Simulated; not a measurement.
## CsFeF3: single point with PBE

The system is CsFeF3.

```xyz
5
Lattice="4.3118 0.0000 0.0000 0.0000 4.3118 0.0000 0.0000 0.0000 4.3118" Properties=species:S:1:pos:R:3 pbc="T T T"
Cs    0.0000    0.0000    0.0000
Fe    2.1559    2.1559    2.1559
F     2.1559    0.0000    2.1559
F     2.1559    2.1559    0.0000
F     0.0000    2.1559    2.1559
```

The cell comes from a database or a generator and needn't be the stable form of this composition.

- Program: an electronic-structure code
- Task: single point
- Functional: PBE
- Potentials or basis: built-in PAW
- Cutoff: 420 eV (not typed: the program's choice for these potentials)
- k mesh: 5 × 5 × 5
- Occupations: fermi-dirac, width 0.05 eV
- Spin: collinear spin, ferromagnetic start
- Starting moments: [0.0, 6.0, 0.0, 0.0, 0.0] μB
- Fixed moment: 6 μB

- Pressure: 9.8 GPa
- Net moment: 6.00 μB per cell
- Absolute moment: 6.00 μB per cell
- Site moments: Cs +0.05; Fe +4.34; F +0.25 μB

It took 3.6 s on 2 threads of Arm Neoverse V1 (shared host), peak memory 0.36 GiB.

Caveat: the pressure holds a Pulay correction of +0.5 GPa for the finite cutoff; the total moment is fixed, so each spin has its own Fermi level; a cell with one magnetic atom can't hold antiferromagnetic order, which such compounds often take; the thresholds are loose for stress. Spin-orbit coupling is left out, which matters for the levels of Cs.
